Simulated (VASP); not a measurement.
# Input and output of a VASP PBE single-point calculation on ZnCdS2 (strained database structure)

INCAR

```
ISIF = 2
ENCUT = 520
LCHARG = .FALSE.
EDIFF = 1E-7
NSW = 0
NBANDS = 26
LASPH = .TRUE.
NELM = 120
LREAL = .FALSE.
IBRION = -1
GGA = PE
LWAVE = .FALSE.
PREC = Accurate
ISMEAR = -1
SIGMA = 0.02
```

KPOINTS

```
KPOINTS created by Atomic Simulation Environment
0
Gamma
12 12 4
0 0 0
```

KPOINTS_OPT

```
special points
6
Reciprocal
0.0000000000 0.0000000000 0.0000000000 1
0.5000000000 0.0000000000 0.0000000000 1
0.3333333333 0.3333333333 0.0000000000 1
0.0000000000 0.0000000000 0.5000000000 1
0.5000000000 0.0000000000 0.5000000000 1
0.3333333333 0.3333333333 0.5000000000 1
```

POSCAR

```
Zn Cd S
 1.0000000000000000
     4.0529369115030924    0.0000000000288675    0.0000000000000000
    -2.0264684557765462    3.5099463252828880    0.0000000000000000
     0.0000000000000000    0.0000000000000000    6.7228510620000002
 Zn  Cd  S
   1   1   2
Cartesian
  0.0000000000000001 -0.0000000000000001  6.7335145291433953
 -0.0000000000166667  2.3399642168648804  3.3919053997314865
 -0.0000000000166667  2.3399642168648804  5.9905676980318407
  0.0000000000000001 -0.0000000000000001  2.3852984957172767
```

VASP ran with the recommended PBE PAW datasets (36 valence electrons in the cell).

Command

```
mpirun -np 1 vasp_std
```

From OUTCAR

```
k-points           NKPTS =     69   k-points in BZ     NKDIM =     69   number of bands    NBANDS=     26

   NELECT =      36.0000    total number of electrons

   dimension x,y,z NGX =    30 NGY =   30 NGZ =   50
   dimension x,y,z NGXF=    60 NGYF=   60 NGZF=  100

  energy-cutoff  :      520.00
  volume of cell :       95.64
      direct lattice vectors                 reciprocal lattice vectors
     4.052936912  0.000000000  0.000000000     0.246734657  0.142452321  0.000000000
    -2.026468456  3.509946325  0.000000000    -0.000000000  0.284904642  0.000000000
     0.000000000  0.000000000  6.722851062     0.000000000  0.000000000  0.148746416

 k-points in reciprocal lattice and weights: KPOINTS created by Atomic Simulation Env
   0.00000000  0.00000000  0.00000000       0.002
   0.08333333 -0.00000000  0.00000000       0.010
   0.16666667  0.00000000  0.00000000       0.010
   0.25000000 -0.00000000  0.00000000       0.010
   0.33333333 -0.00000000  0.00000000       0.010
   0.41666667  0.00000000  0.00000000       0.010
   0.50000000 -0.00000000  0.00000000       0.005
   0.08333333  0.08333333  0.00000000       0.010
   ...

 E-fermi :   1.5455

 k-point     1 :       0.0000    0.0000    0.0000
  band No.  band energies     occupation
      1     -11.2236      2.00000
      2     -10.6272      2.00000
      3      -6.4175      2.00000
      4      -6.4175      2.00000
      5      -6.1887      2.00000
      6      -6.0559      2.00000
      7      -6.0559      2.00000
      8      -4.8944      2.00000
      9      -4.8944      2.00000
     10      -4.6490      2.00000
     11      -4.6089      2.00000
     12      -4.6089      2.00000
     13      -3.3822      2.00000
     14       0.3040      2.00000
     15       0.3040      2.00000
     16       0.9296      2.00000
     17       1.1438      2.00000
     18       1.1438      2.00000
     19       2.3608      0.00000
     20       4.0214      0.00000
     21       7.4519      0.00000
     22       7.4519      0.00000
     23       7.5298      0.00000
     24       8.8639      0.00000
     25       8.8639      0.00000
     26       9.3041      0.00000

 k-point     2 :       0.0833   -0.0000    0.0000
  band No.  band energies     occupation
      1     -11.1923      2.00000
      2     -10.6130      2.00000
      3      -6.4057      2.00000
      4      -6.4037      2.00000
      5      -6.1813      2.00000
      6      -6.0574      2.00000
      7      -6.0554      2.00000
      8      -4.8912      2.00000
      9      -4.8854      2.00000
     10      -4.6519      2.00000
     11      -4.6086      2.00000
     12      -4.6055      2.00000
     13      -3.3322      2.00000
     14      -0.0315      2.00000
     15       0.2203      2.00000
     16       0.6898      2.00000
     17       0.9246      2.00000
     18       1.0983      2.00000
     19       2.7999      0.00000
     20       4.2975      0.00000
     21       7.2270      0.00000
     22       7.5727      0.00000
     23       7.6637      0.00000
     24       8.6481      0.00000
     25       8.9995      0.00000
     26       9.1776      0.00000

 k-point     3 :       0.1667    0.0000    0.0000
  band No.  band energies     occupation
      1     -11.1040      2.00000
      2     -10.5753      2.00000
      3      -6.3746      2.00000
      4      -6.3625      2.00000
      5      -6.1637      2.00000
      6      -6.0561      2.00000
      7      -6.0520      2.00000
      8      -4.8791      2.00000
      9      -4.8609      2.00000
     10      -4.6608      2.00000
     11      -4.6071      2.00000
     12      -4.5925      2.00000
     13      -3.1948      2.00000
     14      -0.7238      2.00000
     15      -0.0504      2.00000
     16       0.0066      2.00000
     17       0.7974      2.00000
     18       0.9716      2.00000
     19       3.4949      0.00000
     20       4.8334      0.00000
     21       6.8474      0.00000
     22       7.8170      0.00000
     23       7.8507      0.00000
     24       8.4466      0.00000
     25       8.8985      0.00000
     26       9.3703      0.00000

 k-point     4 :       0.2500   -0.0000    0.0000
  band No.  band energies     occupation
      1     -10.9755      2.00000
      2     -10.5271      2.00000
      3      -6.3359      2.00000
      4      -6.3030      2.00000
      5      -6.1414      2.00000
      6      -6.0419      2.00000
      7      -6.0377      2.00000
      8      -4.8541      2.00000
      9      -4.8279      2.00000
     10      -4.6713      2.00000
     11      -4.6028      2.00000
     12      -4.5661      2.00000
     13      -3.0216      2.00000
     14      -1.4187      2.00000
     15      -0.7958      2.00000
     16      -0.2591      2.00000
     17       0.5563      2.00000
     18       0.7974      2.00000
     19       4.0935      0.00000
     20       5.1115      0.00000
     21       6.6533      0.00000
     22       7.5616      0.00000
     23       8.0599      0.00000
     24       8.6286      0.00000
     25       9.1370      0.00000
     26       9.7066      0.00000

 k-point     5 :       0.3333   -0.0000    0.0000
  band No.  band energies     occupation
      1     -10.8342      2.00000
      2     -10.4862      2.00000
      3      -6.3037      2.00000
      4      -6.2604      2.00000
      5      -6.1023      2.00000
      6      -6.0231      2.00000
      7      -5.9910      2.00000
      8      -4.8187      2.00000
      9      -4.7967      2.00000
     10      -4.6737      2.00000
     11      -4.5948      2.00000
     12      -4.5285      2.00000
     13      -2.9524      2.00000
     14      -1.8879      2.00000
     15      -1.4087      2.00000
     16      -0.5037      2.00000
     17       0.2275      2.00000
     18       0.6251      2.00000
     19       4.4827      0.00000
     20       5.0762      0.00000
     21       6.4460      0.00000
     22       7.4674      0.00000
     23       8.0794      0.00000
     24       8.9100      0.00000
     25       9.4949      0.00000
     26      10.1209      0.00000

 k-point     6 :       0.4167    0.0000    0.0000
  band No.  band energies     occupation
      1     -10.7165      2.00000
      2     -10.4665      2.00000
      3      -6.2853      2.00000
      4      -6.2501      2.00000
      5      -6.0634      2.00000
      6      -6.0027      2.00000
      7      -5.9203      2.00000
      8      -4.7888      2.00000
      9      -4.7758      2.00000
     10      -4.6536      2.00000
     11      -4.5855      2.00000
     12      -4.5021      2.00000
     13      -3.0740      2.00000
     14      -2.1814      2.00000
     15      -1.6141      2.00000
     16      -0.6731      2.00000
     17      -0.1080      2.00000
     18       0.5008      2.00000
     19       4.6328      0.00000
     20       5.0258      0.00000
     21       6.2157      0.00000
     22       7.5591      0.00000
     23       8.0220      0.00000
     24       9.1076      0.00000
     25       9.5627      0.00000
     26      11.0760      0.00000

 k-point     7 :       0.5000   -0.0000    0.0000
  band No.  band energies     occupation
      1     -10.6674      2.00000
      2     -10.4645      2.00000
      3      -6.2797      2.00000
      4      -6.2497      2.00000
      5      -6.0503      2.00000
      6      -5.9938      2.00000
      7      -5.8824      2.00000
      8      -4.7790      2.00000
      9      -4.7687      2.00000
     10      -4.6284      2.00000
     11      -4.5812      2.00000
     12      -4.5049      2.00000
     13      -3.1480      2.00000
     14      -2.3439      2.00000
     15      -1.5653      2.00000
     16      -0.7335      2.00000
     17      -0.2709      2.00000
     18       0.4558      2.00000
     19       4.6561      0.00000
     20       5.0157      0.00000
     21       6.1252      0.00000
     22       7.6397      0.00000
     23       7.9927      0.00000
     24       9.1429      0.00000
     25       9.5491      0.00000
     26      11.6316      0.00000

 k-point     8 :       0.0833    0.0833    0.0000
  band No.  band energies     occupation
      1     -11.1325      2.00000
      2     -10.5871      2.00000
      3      -6.3865      2.00000
      4      -6.3735      2.00000
      5      -6.1693      2.00000
      6      -6.0571      2.00000
      7      -6.0537      2.00000
      8      -4.8833      2.00000
      9      -4.8688      2.00000
     10      -4.6579      2.00000
     11      -4.6082      2.00000
     12      -4.5968      2.00000
     13      -3.2382      2.00000
     14      -0.4958      2.00000
     15      -0.0403      2.00000
     16       0.2486      2.00000
     17       0.8396      2.00000
     18       0.9893      2.00000
     19       3.3216      0.00000
     20       4.7164      0.00000
     21       6.9439      0.00000
     22       7.6545      0.00000
     23       7.9066      0.00000
     24       8.4259      0.00000
     25       9.0045      0.00000
     26       9.1986      0.00000

 ...

  Total       -1.0249089     -1.0249089     -1.2800174      0.0000000      0.0000000      0.0000000
  in kB      -17.1700682    -17.1700682    -21.4438447      0.0000000      0.0000000      0.0000000
  external PRESSURE =     -18.5946604 kB  Pullay stress =       0.0000000 kB

 POSITION                                       TOTAL-FORCE (eV/Angst)
 -----------------------------------------------------------------------------------
      0.00000      0.00000      0.01066         0.000000     -0.000000     -0.032425
     -0.00000      2.33996      3.39191        -0.000000      0.000000      0.029336
     -0.00000      2.33996      5.99057        -0.000000      0.000000     -0.008405
      0.00000      0.00000      2.38530         0.000000     -0.000000      0.011494
 -----------------------------------------------------------------------------------
    total drift:                               -0.000001     -0.000000     -0.000477

  FREE ENERGIE OF THE ION-ELECTRON SYSTEM (eV)
  ---------------------------------------------------
  free  energy   TOTEN  =       -12.8493717201 eV

  energy  without entropy=      -12.8493717201  energy(sigma->0) =      -12.84937172
```

| Quantity | Value |
| --- | --- |
| gap between bands v and c | 1.22 eV |
| least direct gap | 1.22 eV |
| pressure | -1.9 GPa |
| largest force | 0.03 eV/Å |

Band v is the last that the valence electrons fill when counted band by band, and c is the next.

The run took about 2.9 min on one core of a shared host (Intel Xeon Platinum 8488C) and held 0.38 GiB at most.
